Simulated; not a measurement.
# MgSi (C2/m): a series of runs

The runs below take MgSi through single point, equation of state, with LDA.

Everything below comes from runs of the program. Logs are shortened: lines on timing, memory, paths and dates and some standing lists are left out, and cuts for length are marked.

### 1 Starting point

It takes space group C2/m (No. 12, monoclinic). The conventional cell has a = 10.661 Å, b = 2.966 Å, c = 4.776 Å, α = 90.00°, β = 110.25°, γ = 90.00°. Si (site symmetry m) is surrounded by 2 Si at 2.58 Å and 5 Mg at 2.82 to 2.92 Å. Mg (site symmetry m) is surrounded by 7 Si at 2.82 to 2.99 Å and 3 Mg at 2.97 to 3.07 Å.

The cell comes from a database or a generator and needn't be the stable form of this composition.

### 2 Single point, LDA, 16.64 Å³/atom (volume scaled by 0.94)

input.yaml

```yaml
crystal:
  lattice:
    - [5.2215867735, -1.4525400779, 0.0]
    - [5.2215867735, 1.4525400779, 0.0]
    - [-1.6189668598, 0.0, 4.3891609471]
  atoms:
    - { symbol: Si, position: [0.347517, 0.347517, 0.158369] }
    - { symbol: Si, position: [0.652483, 0.652483, 0.841631] }
    - { symbol: Mg, position: [0.105793, 0.105793, 0.314048] }
    - { symbol: Mg, position: [0.894207, 0.894207, 0.685952] }
kpoints:
  mp_grid: { grid: [9, 9, 6] }
scf:
  occupations: { method: fermi_dirac, width: 0.05 }
hamiltonian:
  xc: lda
  pseudopotentials: { kind: all_electron, lapw: { basis_error: 0.002 } }
output:
  forces: true
  stress: true
  eigenvalues: true
```

Potentials or basis: all-electron LAPW, scalar-relativistic.

On the command line:

```bash
> dft run input.yaml --threads 2 --pin off --max-ram 8192MiB --backend cpu --events-out ev --progress --plain --runs-dir out
```

Log:

```text
Warning: RAYON_NUM_THREADS=2 ignored (pool sized by the plan → 2); use --threads N
LAPW: plane waves up to 6.428 Å⁻¹, error target 2.0e-3 eV per atom; small_component_spin mean_spin; Mg in spheres of 1.345 Å, 10 of its electrons in bands, Dirac shells []; Si in spheres of 1.261 Å, 12 of its electrons in bands, Dirac shells [] (how accurate: hamiltonian.pseudopotentials.lapw.basis_error, Limitations)
Engine: dft, aarch64-unknown-linux-gnu
Pseudopotentials: kind: all_electron
Pseudopotential: Si, LAPW, valence charge 12, lapw/all_electron/scalar/gaussian/Si, Koelling and Harmon's equation, gaussian nucleus
Pseudopotential: Mg, LAPW, valence charge 10, lapw/all_electron/scalar/gaussian/Mg, Koelling and Harmon's equation, gaussian nucleus
Functional definition: SPW92
  exchange = slater_x
  correlation = pw_c
Crystal: 4 atoms, lattice volume = 66.580 Å³
Basis set: ecut = 157.42828830154363 eV, 295 PW (Γ), FFT grids on a1−a2, a2, a3, exchange–correlation at level 2
Bands: 27, of which v1, the nominal top of the filled ones, is band 22 counted from 1 (21 counted from 0)
Symmetry: 4 space group operations
Space group: C2/m (ITA 12), of the structure as read, at distance tolerance 4.1e-5 Å
k-points: 140 of 486
Non-local potential: Si, projectors of the file, none
Non-local potential: Mg, projectors of the file, none
Initial density: superposition of atomic densities (chi_scale 0.1, normalization cell, long waves kept (reshape's long-wave potential 0.01 eV rms))
Initial wavefunctions: plane waves of lowest kinetic energy (no species holds an atomic orbital)
Functional: x = slater, c = lda
iter 1 solved again at ethr=2.38e-3 eV; its pass at ethr=1.00e-1 eV (dr2=1.05e0 eV) is discarded
SCF iter   1: F=—  HF=-26589.116583 eV  |F-HF|=—  |Δ(HF+E_count)|=         —  Δρ=2.42e-2  dr2=1.05e0  ethr=2.38e-3  ⟨swp⟩=2.0  Hψ=26555  notcnv=0
preconditioner: auto → Kerker (q_TF=auto, 2.546 Å⁻¹)  [metal: Δε(μ)=0.016 eV  Ē_g=7.887 eV  σ=0.050 eV  W_gap=0.08  n_scr=14 (ndim 8)  ℏωp=15.8 eV  f_vac=0.000  D(μ)=1.18/eV (n_scr^D=6)]
SCF iter   2: F=—  HF=-26588.907684 eV  |F-HF|=—  |Δ(HF+E_count)|=   2.09e-1  Δρ=1.66e-2  dr2=5.22e-1  ethr=2.38e-3  ⟨swp⟩=2.0  Hψ=10920  notcnv=0
iter 3 solved again at ethr=1.01e-4 eV; its pass at ethr=1.19e-3 eV (dr2=4.43e-2 eV) is discarded
SCF iter   3: F=—  HF=-26588.751396 eV  |F-HF|=—  |Δ(HF+E_count)|=   1.56e-1  Δρ=4.67e-3  dr2=4.38e-2  ethr=1.01e-4  ⟨swp⟩=2.0  Hψ=19095  notcnv=0
SCF iter   4: F=—  HF=-26588.742256 eV  |F-HF|=—  |Δ(HF+E_count)|=   9.14e-3  Δρ=8.80e-4  dr2=7.51e-4  ethr=9.97e-5  ⟨swp⟩=2.8  Hψ=11079  notcnv=0
SCF iter   5: F=—  HF=-26588.739891 eV  |F-HF|=—  |Δ(HF+E_count)|=   2.37e-3  Δρ=4.53e-4  dr2=1.77e-4  ethr=1.71e-6  ⟨swp⟩=2.6  Hψ=10372  notcnv=0
SCF iter   6: F=—  HF=-26588.739883 eV  |F-HF|=—  |Δ(HF+E_count)|=   7.71e-6  Δρ=1.58e-4  dr2=2.02e-5  ethr=4.02e-7  ⟨swp⟩=2.0  Hψ=10249  notcnv=0
SCF iter   7: F=—  HF=-26588.739883 eV  |F-HF|=—  |Δ(HF+E_count)|=   5.12e-7  Δρ=2.11e-5  dr2=3.21e-7  ethr=4.58e-8  ⟨swp⟩=2.0  Hψ=10249  notcnv=0
SCF iter   8: F=-26588.739882 eV  HF=-26588.739883 eV  |F-HF|=5.66e-8  |Δ(HF+E_count)|=   1.21e-7  Δρ=9.83e-6  dr2=8.95e-8  ethr=7.29e-10  ⟨swp⟩=2.1  Hψ=10270  notcnv=0
SCF 1 converged in 8 iterations: F = -26588.739882 eV  dr2 = 8.95e-8
the search or the solves at the SCF's close seem to have found levels that the self-consistency loop had missed (the run counts 1). By its estimate they hold under 1e-12 electrons; where the run keeps them, the occupations were computed again with them
SCF converged after 8 iterations
Free energy (F): -26588.739882 eV
Harris-Foulkes:  -26588.739883 eV  (|F-HF|=5.66e-8)
Internal energy: -26588.727818 eV  (E = F + TS)
E sigma→0 (E₀):  -26588.733850 eV
Entropy (-TS):   -0.012065 eV (-3.016 meV/atom)
Fermi energy:    9.048153 eV
--- Per-component energies (eV) ---
  E_band       = -2084.149970
  E_kinetic    = 26621.508226
  E_xc         = -1931.666059
  E_electrostatic = -51278.569985  (all electrons and nuclei)
  E_smearing   = -0.012065  (= −TS)
  E_closure    = 0.000000  (closes the sum)
  E_atoms      = -26573.417724  (free atoms, spherical and without spin; not in F)
  Σ components = -26588.739882   (vs F -26588.739882, Δ=0.00e0)
  Basis errors (estimates in eV, not in F): energy 7.6e-4 per atom: plane waves 6.9e-4 (3.7e-4 summed), levels above the bands 4.1e-38, relativity 9.1e-10, radial functions 6.3e-5, core shells 5.8e-11; eigenvalues (radial functions only) 5.7e-6; not estimated: angular momenta, meshes, grids; target (lapw.basis_error) 2.0e-3; muffin-tin radii Mg 1.345 Å, Si 1.261 Å
--- Forces (eV/Å), atoms counted from 1 ---
  atom   1  Si    -0.04883309     0.00000000    -0.04740550
  atom   2  Si     0.04883309     0.00000000     0.04740550
  atom   3  Mg     0.01152886     0.00000000    -0.01178503
  atom   4  Mg    -0.01152886     0.00000000     0.01178503
  max |Σ_I F_I| component: 6.94e-18 eV/Å
--- Stress (GPa, compression-positive) ---
       -1.109140       0.000000      -0.526489
        0.000000       5.116728       0.000000
       -0.526489       0.000000       0.550542
  P = ⅓ Tr σ = 1.5194 GPa (15.194 kbar)
--- Band table (eV; the first three rows and the last of 140) ---
  k-point 0: bands = ["-124.1692", "-124.1678", "-81.0463", "-81.0428", "-81.0217", "-81.0139", "-80.9886", "-80.9880", "-66.1991", "-66.1966", "-33.6330", "-33.6183", "-33.6121", "-33.6070", "-33.6035", "-33.6034", "-2.7247", "2.3594", "3.7967", "5.6758", "6.1436", "8.2542", "8.6108", "12.9086", "15.1656", "15.2122", "15.6969"]
  k-point 1: bands = ["-124.1692", "-124.1678", "-81.0463", "-81.0427", "-81.0217", "-81.0138", "-80.9885", "-80.9880", "-66.1989", "-66.1968", "-33.6317", "-33.6191", "-33.6116", "-33.6081", "-33.6042", "-33.6028", "-2.5804", "1.8126", "4.2537", "4.7938", "6.1215", "8.9567", "10.0176", "12.8611", "12.9038", "15.3742", "15.7590"]
  k-point 2: bands = ["-124.1692", "-124.1678", "-81.0463", "-81.0427", "-81.0217", "-81.0139", "-80.9885", "-80.9880", "-66.1984", "-66.1972", "-33.6283", "-33.6210", "-33.6111", "-33.6103", "-33.6046", "-33.6023", "-2.2180", "0.9280", "3.9390", "4.7202", "6.3259", "10.1542", "11.3646", "12.5826", "12.8984", "15.7560", "15.8055"]
  k-point 139: bands = ["-124.1692", "-124.1678", "-81.0465", "-81.0431", "-81.0214", "-81.0140", "-80.9885", "-80.9880", "-66.1982", "-66.1966", "-33.6327", "-33.6192", "-33.6107", "-33.6097", "-33.6087", "-33.6059", "-1.7253", "1.6272", "2.4459", "3.6619", "9.2045", "10.6979", "11.1540", "13.1954", "13.2255", "13.5495", "15.5867"]
```

Wall time 13 s (2 threads of Arm Neoverse V2, shared host); peak memory 0.47 GiB.

What came out:

* Free energy: -26588.7399 eV
* Pressure: 1.5 GPa
* Largest force: 0.068 eV/Å
* Band gap on the k mesh: none (metal or under the smearing width)

### 3 Single point, LDA, 17.00 Å³/atom (volume scaled by 0.96)

Changes to input.yaml since step 2:

```diff
@@ -2,5 +2,5 @@
   lattice:
-    - [5.2215867735, -1.4525400779, 0.0]
-    - [5.2215867735, 1.4525400779, 0.0]
-    - [-1.6189668598, 0.0, 4.3891609471]
+    - [5.2583597229, -1.4627695704, 0.0]
+    - [5.2583597229, 1.4627695704, 0.0]
+    - [-1.6303684105, 0.0, 4.4200715497]
   atoms:
```

Potentials or basis: all-electron LAPW, scalar-relativistic.

On the command line:

```bash
> dft run input.yaml --threads 2 --pin off --max-ram 8192MiB --backend cpu --events-out ev --progress --plain --runs-dir out
```

It took 12 s on 2 threads of Arm Neoverse V2, shared host; peak memory 0.47 GiB.

The run converged. Its results:

* Free energy: -26588.7462 eV
* Pressure: 0.0 GPa
* Largest force: 0.116 eV/Å
* Band gap on the k mesh: none (metal or under the smearing width)

### 4 Single point, LDA, 17.35 Å³/atom (volume scaled by 0.98)

Changes to input.yaml since step 3:

```diff
@@ -2,5 +2,5 @@
   lattice:
-    - [5.2583597229, -1.4627695704, 0.0]
-    - [5.2583597229, 1.4627695704, 0.0]
-    - [-1.6303684105, 0.0, 4.4200715497]
+    - [5.2946254187, -1.4728579552, 0.0]
+    - [5.2946254187, 1.4728579552, 0.0]
+    - [-1.6416126859, 0.0, 4.450555765]
   atoms:
```

On the command line:

```bash
> dft run input.yaml --threads 2 --pin off --max-ram 8192MiB --backend cpu --events-out ev --progress --plain --runs-dir out
```

It took 12 s on 2 threads of Arm Neoverse V2, shared host; peak memory 0.47 GiB.

It converged, with:

```yaml
Free_energy: -26588.7396 eV
Pressure: -1.4 GPa
Largest_force: 0.159 eV/Å
Band_gap_on_the_k_mesh: none (metal or under the smearing width)
```

### 5 Single point, LDA, 17.71 Å³/atom

Changes to input.yaml since step 4:

```diff
@@ -2,5 +2,5 @@
   lattice:
-    - [5.2946254187, -1.4728579552, 0.0]
-    - [5.2946254187, 1.4728579552, 0.0]
-    - [-1.6416126859, 0.0, 4.450555765]
+    - [5.330401, -1.48281, 0.0]
+    - [5.330401, 1.48281, 0.0]
+    - [-1.652705, 0.0, 4.480628]
   atoms:
```

On the command line:

```bash
> dft run input.yaml --threads 2 --pin off --max-ram 8192MiB --backend cpu --events-out ev --progress --plain --runs-dir out
```

Wall time 12 s (2 threads of Arm Neoverse V2, shared host); peak memory 0.47 GiB.

It converged, with:

| Quantity | Value |
| --- | --- |
| Free energy | -26588.7214 eV |
| Pressure | -2.7 GPa |
| Largest force | 0.199 eV/Å |
| Band gap on the k mesh | none (metal or under the smearing width) |

### 6 Single point, LDA, 18.06 Å³/atom (volume scaled by 1.02)

Changes to input.yaml since step 5:

```diff
@@ -2,5 +2,5 @@
   lattice:
-    - [5.330401, -1.48281, 0.0]
-    - [5.330401, 1.48281, 0.0]
-    - [-1.652705, 0.0, 4.480628]
+    - [5.3657026977, -1.49263022, 0.0]
+    - [5.3657026977, 1.49263022, 0.0]
+    - [-1.6636503852, 0.0, 4.5103018979]
   atoms:
```

Potentials or basis: all-electron LAPW, scalar-relativistic.

On the command line:

```bash
> dft run input.yaml --threads 2 --pin off --max-ram 8192MiB --backend cpu --events-out ev --progress --plain --runs-dir out
```

It took 12 s on 2 threads of Arm Neoverse V2, shared host; peak memory 0.47 GiB.

The run converged. Its results:

* Free energy: -26588.6928 eV
* Pressure: -3.8 GPa
* Largest force: 0.235 eV/Å
* Band gap on the k mesh: none (metal or under the smearing width)

### 7 Single point, LDA, 18.42 Å³/atom (volume scaled by 1.04)

Changes to input.yaml since step 6:

```diff
@@ -2,5 +2,5 @@
   lattice:
-    - [5.3657026977, -1.49263022, 0.0]
-    - [5.3657026977, 1.49263022, 0.0]
-    - [-1.6636503852, 0.0, 4.5103018979]
+    - [5.4005458993, -1.5023228956, 0.0]
+    - [5.4005458993, 1.5023228956, 0.0]
+    - [-1.6744536125, 0.0, 4.5395903932]
   atoms:
```

On the command line:

```bash
> dft run input.yaml --threads 2 --pin off --max-ram 8192MiB --backend cpu --events-out ev --progress --plain --runs-dir out
```

It took 11 s on 2 threads of Arm Neoverse V2, shared host; peak memory 0.47 GiB.

The run converged. Its results:

```
Free energy            : -26588.6547 eV
Pressure               : -4.8 GPa
Largest force          : 0.268 eV/Å
Band gap on the k mesh : none (metal or under the smearing width)
```

### 8 Single point, LDA, 18.77 Å³/atom (volume scaled by 1.06)

Changes to input.yaml since step 7:

```diff
@@ -2,5 +2,5 @@
   lattice:
-    - [5.4005458993, -1.5023228956, 0.0]
-    - [5.4005458993, 1.5023228956, 0.0]
-    - [-1.6744536125, 0.0, 4.5395903932]
+    - [5.4349452083, -1.5118920892, 0.0]
+    - [5.4349452083, 1.5118920892, 0.0]
+    - [-1.6851192097, 0.0, 4.5685057613]
   atoms:
```

On the command line:

```bash
> dft run input.yaml --threads 2 --pin off --max-ram 8192MiB --backend cpu --events-out ev --progress --plain --runs-dir out
```

It took 11 s on 2 threads of Arm Neoverse V2, shared host; peak memory 0.46 GiB.

The run converged. Its results:

* Free energy: -26588.6083 eV
* Pressure: -5.7 GPa
* Largest force: 0.298 eV/Å
* Band gap on the k mesh: none (metal or under the smearing width)

### 9 Equation of state, LDA

Potentials or basis: all-electron LAPW, scalar-relativistic.

No new run: the results of the series are fitted here.

Results:

* Equilibrium volume: 16.99 Å³/atom
* Bulk modulus at fixed shape and positions: 70 GPa
* Pressure derivative of the bulk modulus: 4.2

Energy against volume, from the lowest point:
```
volume (Å³/atom)  energy (meV/atom)
          16.645               1.59
          16.999               0.00
          17.353               1.65
          17.707               6.21
          18.062              13.37
          18.416              22.87
          18.770              34.48
```

Caveat: the cell was scaled at fixed shape and fractional positions, which overstates the stiffness of a crystal with free parameters, most of all of layers and chains.
